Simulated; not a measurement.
A crystal relaxed with r2SCAN has space group Pca2_1 (No. 29) and a = 5.287 Å, b = 5.073 Å, c = 5.098 Å.

```
atom  site       x       y       z
  Zr    4a  0.9694  0.7335  0.7512
  Xx    4a  0.6341  0.9322  0.8928
  Xx    4a  0.7706  0.4636  0.0000
```

With r2SCAN the valence top lies at Γ and the conduction bottom at Y, 4.40 eV higher; the smallest vertical gap, at S–Y (0.90 of the way from S), is 4.52 eV. HSE06 gives an indirect gap of 5.51 eV, from Γ to Y; the least direct gap is 5.63 eV at S–Y (0.90 of the way from S). Meshes: r2SCAN 6×6×6, HSE06 4×4×4. r2SCAN's ε∞ is 4.9, 5.2 and 5.0 along x, y and z.

**Question.** Which element is Xx?
A. S
B. Se
C. O
D. Te

**Answer.** C. Xx is O: a 12-atom cell of ZrO2 started from a crystallographic database. Around Zr lie 7 O at 2.04–2.27 Å; around O lie 3 Zr at 2.04–2.16 Å; around O lie 4 Zr at 2.13–2.27 Å.

Calculated for a static, non-magnetic cell.

The meshes of the hybrids are coarse, so their gaps aren't converged to the digits shown.

Timing: 8 timed runs behind this (inputs of 12 atoms) took 18 s to 5 min of wall time each (median 70 s), on 4 threads of Arm Neoverse V1. For example: r2SCAN single point, 39 s; r2SCAN relaxation, 90 s; HSE06 single point, 4.8 min. This isn't a like-for-like benchmark. The hosts were shared, and the program was a development build.
